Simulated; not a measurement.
# LaTe (Fm-3m): an equation of state far from equilibrium

One table from this session's results is given with a row withheld; the runs are named, their logs left out.

Method: DFT r²SCAN, scalar-relativistic, plane waves, PAW.

## The starting structure

It takes space group Fm-3m (No. 225, cubic). Conventional cell: a = 6.494 Å, b = 6.494 Å, c = 6.494 Å, α = 90.00°, β = 90.00°, γ = 90.00°. La (site symmetry m-3m) is surrounded by 6 Te at 3.25 Å. Te (site symmetry m-3m) has 6 La at 3.25 Å as nearest neighbours.

As a file:

```cif
data_structure
_symmetry_space_group_name_H-M 'P 1'
_symmetry_Int_Tables_number 1
_cell_length_a 4.5918
_cell_length_b 4.5918
_cell_length_c 4.5918
_cell_angle_alpha 60.000
_cell_angle_beta 60.000
_cell_angle_gamma 60.000
_cell_volume 68.46
loop_
_atom_site_label
_atom_site_type_symbol
_atom_site_fract_x
_atom_site_fract_y
_atom_site_fract_z
_atom_site_occupancy
La1 La 0.00000 0.00000 0.00000 1
Te1 Te 0.50000 0.50000 0.50000 1
```

This cell comes from an earlier session at r²SCAN: 34.229 Å³/atom at 0.00 GPa, on a 12×12×12 mesh.

Set-up of the first run:

Input file input.yaml:

```yaml
crystal:
  lattice:
    - [0.0, 3.202991582, 3.202991582]
    - [3.202991582, 0.0, 3.202991582]
    - [3.202991582, 3.202991582, 0.0]
  atoms:
    - { symbol: La, position: [0.0, 0.0, 0.0] }
    - { symbol: Te, position: [0.5, 0.5, 0.5] }
basis:
  ecutwfc: 500
  ecutrho_ratio: 4
kpoints:
  mp_grid: { grid: [12, 12, 12] }
hamiltonian:
  xc: r2scan
scf:
  occupations: { method: gaussian, width: 0.05 }
output:
  forces: true
  stress: true
  eigenvalues: true
```

Launch:

```bash
> dft run input.yaml --threads 1 --pin off --max-ram 2560MiB --backend cpu --events-out ev --progress --plain --runs-dir out
```

Steps of the session up to this table: Volume × 0.96; Volume × 1.04; Volume × 0.92; Volume × 0.88; Volume × 0.84; Volume × 0.8.

One of the session's tables, all rows but one given; the rest of the session is left out.

```
volume (Å³/atom)  energy above the lowest (meV/atom)  pressure (GPa)
          27.383                               371.8            21.1
          28.752                               216.1            14.8
          30.122                               111.8             9.8
          31.491                                45.8             5.8
          32.860                                   ?               ?
          34.229                                 0.0             0.0
          35.598                                 9.2            -2.1
```

Q: Estimate the row for volume (Å³/atom) = 32.860 from the others.

Worked estimate for «energy above the lowest (meV/atom)». A straight line through the neighbours (31.491, 45.8) and (34.229, 0.0) gives 45.8 + (0.0 − 45.8) × (32.860 − 31.491) / (34.229 − 31.491) = 22.9; a parabola fitted to 4 rows on both sides gives 10.4.

**Answer.** energy above the lowest (meV/atom): 10.6; pressure (GPa): 2.6. In «energy above the lowest (meV/atom)» the line misses by +12.3 and the parabola by -0.2.

To keep in mind: The k mesh is not the same at all volumes. Other structures may be lower in enthalpy at these pressures.

Run times: 7 of the runs behind this (r2SCAN single point; inputs of 2 atoms) needed 10 to 13 s of wall time each (median 12 s), on one thread of Arm Neoverse V2. The hosts were shared with other jobs. The program was a development build.
